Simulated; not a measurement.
Te2W, a slab with vacuum:

```
W Te
1.0
     3.56060    0.00000    0.00000
    -1.78030    3.08357    0.00000
     0.00000    0.00000   17.38239
W Te
1 2
Direct
  0.00000 0.00000 0.00000
  0.33333 0.66667 0.10317
  0.33333 0.66667 0.89683
```

Base run:

```yaml
Program: an electronic-structure code
Functional: HSE06 form with a typed share of exact exchange
Potentials_or_basis: built-in PAW
Cutoff: "420 eV (not typed: the program's choice for these potentials)"
k_mesh: 5 × 5 × 1
Occupations: fermi-dirac, width 0.05 eV
Spin: no spin polarisation
```

Its results: band gap on the k mesh 2.61 eV, indirect (least direct gap 2.70 eV); largest force 0.709 eV/Å.

**Question.** The run is repeated on the same cell with these changes: share of exact exchange from 0.5 to 0.4. What comes out?

**Answer.** Band gap on the k mesh 2.40 eV, indirect (least direct gap 2.49 eV); largest force 0.515 eV/Å.

Caveats: odd divisions of the mesh miss points on the zone boundary, where band edges often lie, so the gap on the mesh can be too wide; spin-orbit coupling is left out, which moves the levels of the heavy elements; the PAW data sets come from PBE, with cores solved anew for the run's functional, which leaves a small shift of forces and pressure.

A k mesh can miss the band edges.

Of two timed runs behind this (inputs of 3 atoms), the shorter took 61 s of wall time and the longer 63 s, on 2 threads of Intel Xeon Platinum 8375C (Ice Lake). Launch command: `dft run input.yaml --threads 2 --pin off --max-ram 5632MiB --backend cpu --events-out ev --progress --plain --runs-dir out`. The hosts were shared with other jobs. The program was a development build.
